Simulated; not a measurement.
## CsO

The computed numbers are results of PBEsol, scalar-relativistic (no spin polarisation) in a plane-wave PAW code at 420 eV, Γ-centred 8×8×8 mesh, 0.05 eV Gaussian smearing; PAW files: the program's generated set soft_2.

Space group Immm (No. 71). a = 4.272 Å, b = 6.365 Å, c = 7.439 Å, α = 90.00°, β = 90.00°, γ = 90.00°
```
atom  site  symmetry       x       y       z
  Cs    4i       mm2  0.0000  0.0000  0.2547
   O    4g       m2m  0.5000  0.1165  0.5000
```

The chain of runs began from a cell as deposited in COD, expanded in volume.

The cell is relaxed to zero pressure at this level.

The run used a cell of 4 atoms; the mesh refers to it.

| Item | Value |
| --- | --- |
| Volume | 25.28 Å³/atom |
| Formation energy from the elements (0 K, uncorrected) | -1.10 eV/atom |

Fill in the bulk modulus (Birch–Murnaghan) (PBEsol).

25 GPa.

Estimate the band gap at this level of theory (PBEsol).

1.72 eV.

**The experiment.** The Crystallography Open Database holds a cell as deposited of orthorhombic CsO (space group Immm), temperature not stated (1963): axes, shortest first, 4.322, 6.430, 7.517 Å, 26.11 Å³/atom.

**Against experiment.** PBEsol gives 4.272, 6.365, 7.439 Å and 25.28 Å³/atom, −3.2 % in volume (−1.1 % in length) from the database's cell. That is a large miss for PBEsol, or the entry is off.

These numbers lack spin–orbit coupling.

Wall-clock times with 4 atoms in the input, where recorded: PBEsol single point, 25 s; PBEsol fixed-volume relaxation (4 runs), 24 to 28 s each. They ran on 4 threads (processor not recorded). This isn't a like-for-like benchmark. The program was a development build.
